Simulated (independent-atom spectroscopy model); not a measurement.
**LiPt₇: calculated X-ray and electron spectroscopy data**

Density 19.776 g/cm³ (from a cell in the Crystallography Open Database); formula mass 1370 g/mol; mass fractions Li 0.5 %, Pt 99.5 %.

**Photon attenuation.** Mixture-rule values, computed from tabulated elemental coefficients (Elam et al. 2002): photoabsorption, coherent and incoherent scattering.

```csv
hν (keV),μ/ρ (cm²/g),half-value layer (mm),photo (%),coherent (%),incoherent (%)
8.048,194.7,0.00180,97.1,2.9,0.0
8.63,163.3,0.00215,96.7,3.3,0.0
17.48,106.2,0.00330,97.5,2.4,0.1
44.7,9.260,0.0379,91.2,7.8,1.0
50,6.920,0.0507,89.8,8.8,1.4
72.7,2.648,0.132,83.6,12.6,3.8
100,4.968,0.0705,94.0,4.0,2.0
140.5,2.117,0.166,90.3,5.1,4.6
200,0.8856,0.396,83.2,6.5,10.3
300,0.3611,0.971,69.9,7.6,22.6
```

**Electron mean free paths.** Calculated: TPP-2M for λ, Dirac partial waves of free atoms for elastic scattering, and the effective attenuation length L = λ(1 − 0.738 ω), ω being the single-scattering albedo. The TPP-2M gap parameter is set to 0, which shortens the paths if the solid is an insulator. Both formulas are extrapolated above 2 keV.

TPP-2M valence count per formula unit: 71; free-electron plasmon energy 29.1 eV.

```
energy (eV)  inelastic λ (nm)  elastic (nm)  transport (nm)  albedo  attenuation length (nm)
        105             0.396         0.175           0.899   0.306                    0.306
        200             0.469         0.238            1.70   0.216                    0.394
        300             0.572         0.316            1.64   0.258                    0.463
       1000              1.25         0.634            2.38   0.344                    0.930
       1400              1.60         0.739            3.21   0.332                     1.20
       3000              2.87          1.07            7.38   0.280                     2.28
       4260              3.80          1.27            11.5   0.248                     3.11
       5000              4.33          1.38            14.1   0.234                     3.58
```

**Electron-excited X-ray lines.** Simulated for a thin foil from relativistic binary-encounter-Bethe cross sections with tabulated yields, Coster-Kronig feeding and branching; no absorption or detector response. Only a fixed set of main lines is modelled (Kα, Kβ; from Sc Lℓ, Lη, Lα, Lβ1-4,6,15, Lγ1-3; from Gd Mα and Mβ, which are rough), and Siegbahn partners within 80 eV are merged at their weighted mean. Lines under 0.5 % are left out.

Conditions: 200 keV beam, spectrum up to 20 keV.

```
energy (keV)  assignment  relative intensity
       2.050    Pt Mα1,2               100.0
       2.127       Pt Mβ                46.6
       8.266       Pt Lℓ                 3.2
       9.362      Pt Lα2                 6.6
       9.443      Pt Lα1                57.8
       9.975       Pt Lη                0.64
      10.840      Pt Lβ6                0.78
      10.854      Pt Lβ4                 3.0
      11.071      Pt Lβ1                23.6
      11.235      Pt Lβ3                 3.6
      11.248   Pt Lβ2,15                11.9
      12.942      Pt Lγ1                 4.6
      13.273      Pt Lγ2                0.77
      13.361      Pt Lγ3                0.97
```

**Photoelectron survey.** Peak areas are calculated for a homogeneous solid (computed cross sections, dipole angular factors, TPP-2M paths, tabulated binding energies of the elements, no chemical shifts). The TPP-2M gap parameter is set to 0, which shortens the paths if the solid is an insulator. Listed are full shells bound by more than 14 eV, with kinetic energy above 150 eV and area above 1 % of the strongest (a doublet is listed only if both partners pass the cuts on binding and kinetic energy, and then whole if its stronger partner passes 1 %); Auger lines and the 2s levels of N, O and F are left out, and shallow levels are bands in real solids.

Conditions: photon energy 1253.6 eV, 60° between source and analyser.

| binding energy (eV) | assignment | relative intensity |
| --- | --- | --- |
| 51.7 | Pt 5p3/2 | 9.8 |
| 65.3 | Pt 5p1/2 | 4.0 |
| 71.2 | Pt 4f7/2 | 100.0 |
| 74.5 | Pt 4f5/2 | 78.2 |
| 101.7 | Pt 5s | 4.3 |
| 314.6 | Pt 4d5/2 | 89.5 |
| 331.6 | Pt 4d3/2 | 59.4 |
| 519.4 | Pt 4p3/2 | 37.3 |
| 609.1 | Pt 4p1/2 | 11.7 |
| 725.4 | Pt 4s | 10.1 |
